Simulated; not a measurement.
**AlGaN2: the effect of functional**

Crystal: AlGaN2.

```
CELL_PARAMETERS angstrom
3.12417 0.00000 0.00000
-1.56209 2.70561 0.00000
0.00000 0.00000 5.06269
ATOMIC_POSITIONS crystal
Ga 0.66667 0.33333 0.49717
Al 0.00000 0.00000 0.99926
N 0.00000 0.00000 0.62816
N 0.66667 0.33333 0.11180
```

The cell comes from a database or a generator and needn't be the stable form of this composition.

The cell isn't the ideal one: volume scaled by 0.98.

Alike in all runs:

* Program: an electronic-structure code
* Task: single point
* Potentials or basis: built-in PAW
* k mesh: 10 × 10 × 5
* Occupations: fermi-dirac, width 0.05 eV
* Spin: no spin polarisation

One run gave: gap on the mesh 3.53 eV; pressure 3.9 GPa; largest force 0.08 eV/Å. Which functional did it use?
A. LDA
B. PBEsol
C. r2SCAN

C.

| functional | cutoff | gap on the mesh (eV) | pressure (GPa) | largest force (eV/Å) |
| --- | --- | --- | --- | --- |
| r2SCAN | 500 eV (not typed: the program's choice for these potentials) | 3.53 | 3.9 | 0.08 |
| LDA | 420 eV (not typed: the program's choice for these potentials) | 3.04 | -1.1 | 0.18 |
| PBEsol | 420 eV (not typed: the program's choice for these potentials) | 2.96 | 4.3 | 0.13 |

Caveats: odd divisions of the mesh miss points on the zone boundary, where band edges often lie, so the gap on the mesh can be too wide; the PAW data sets come from PBE, with cores solved anew for the run's functional, which leaves a small shift of forces and pressure.

Runs at the PBE level aren't shown here.

Wall-clock times with 4 atoms in the input: LDA single point, 2.4 s; PBEsol single point, 3.3 s; r2SCAN single point, 5 s. They ran on one thread of Intel Xeon at 2.3 GHz. Launch command: `dft run input.yaml --threads 1 --pin off --max-ram 3584MiB --backend cpu --events-out ev --progress --plain --runs-dir out`. This isn't a like-for-like benchmark. The hosts were shared, and the program was a development build.
